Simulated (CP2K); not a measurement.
Crystal: MgO2.

```
CELL_PARAMETERS angstrom
4.82861 0.00000 0.00000
0.00000 4.82861 0.00000
0.00000 0.00000 4.82861
ATOMIC_POSITIONS crystal
Mg 0.00000 0.00000 0.00000
Mg 0.50000 0.00000 0.50000
Mg 0.50000 0.50000 0.00000
Mg 0.00000 0.50000 0.50000
O 0.58942 0.91058 0.08942
O 0.91058 0.08942 0.58942
O 0.08942 0.58942 0.91058
O 0.41058 0.41058 0.41058
O 0.58942 0.58942 0.58942
O 0.91058 0.41058 0.08942
O 0.08942 0.91058 0.41058
O 0.41058 0.08942 0.91058
```

The cell is a database's computed one.

Base run:

* Program: CP2K 2026.2
* Functional: PBE
* Potentials or basis: all electrons (GAPW); pob-DZVP-rev2 basis
* Density cutoff: 6803 eV
* k mesh: 4 × 4 × 4
* Occupations: fermi-dirac, width 0.05 eV
* Spin: no spin polarisation

Its results: band gap on the k mesh 4.11 eV, indirect (least direct gap 4.28 eV); pressure 4.9 GPa; largest force 0.415 eV/Å.

Question: The run is repeated on the same cell with these changes: potentials or basis from all electrons (GAPW); pob-DZVP-rev2 basis to all electrons (GAPW); pob-TZVP-rev2 basis; basis sets from Mg pob-DZVP-rev2, O pob-DZVP-rev2 to Mg pob-TZVP-rev2, O pob-TZVP-rev2. What comes out?

Answer: Band gap on the k mesh 3.91 eV, indirect (least direct gap 4.10 eV); pressure 8.2 GPa; largest force 0.628 eV/Å.

Caveats: the basis of atomic orbitals isn't converged, which shifts pressures, moduli and gaps.

A k mesh can miss the band edges.

Time and hardware: of two timed runs behind this (PBE single point; inputs of 12 atoms), the shorter needed 28 s of wall time and the longer 54 s, on one thread of Arm Neoverse V2. Launch command: `OMP_NUM_THREADS=1 cp2k.psmp -i mgo2_scf.inp -o mgo2_scf.out`. The hosts were shared, so the times are rough.
